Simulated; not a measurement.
**A sublattice moved along a line in ZrS₂**

The calculation used DFT PBEsol+D3(BJ), scalar-relativistic, plane waves, PAW. Settings: plane waves to 420 eV, k-mesh 12×12×6 (Γ-centred), Gaussian smearing 0.03 eV. No spin polarisation. Energies are free energies at this smearing, counted from the undisturbed cell; pressure is positive in compression.

Reference structure (relaxed at this level):

```
CELL_PARAMETERS angstrom
3.57836 0.00000 0.00000
-1.78918 3.09895 0.00000
0.00000 0.00000 5.53623
ATOMIC_POSITIONS crystal
Zr 0.00000 0.00000 0.00000
S 0.33333 0.66667 0.26489
S 0.66667 0.33333 0.73511
```

Every S atom is moved by x along the Cartesian unit vector (-0.538, -0.311, 0.783); the cell and all other atoms stay fixed.

| x (Å) | ΔE (meV/cell) |
| --- | --- |
| -0.3000 | 587.2 |
| -0.1500 | 129.6 |
| 0.0000 | 0.0 |
| 0.0375 | 7.7 |
| 0.0750 | 31.2 |
| 0.1125 | 71.3 |
| 0.1875 | 207.9 |
| 0.2250 | 308.6 |
| 0.2625 | 434.1 |

Problem. Predict the force along x on the moved atoms (eV/Å) at each point.

Solution.
| x (Å) | force along x on the moved atoms (eV/Å) |
| --- | --- |
| -0.3000 | 4.48 |
| -0.1500 | 1.81 |
| 0.0000 | 0.00 |
| 0.0375 | -0.41 |
| 0.0750 | -0.84 |
| 0.1125 | -1.30 |
| 0.1875 | -2.38 |
| 0.2250 | -3.00 |
| 0.2625 | -3.70 |

Cost: 9 runs of about 4.2 core-minutes in all, on Arm Neoverse V1 (shared hosts).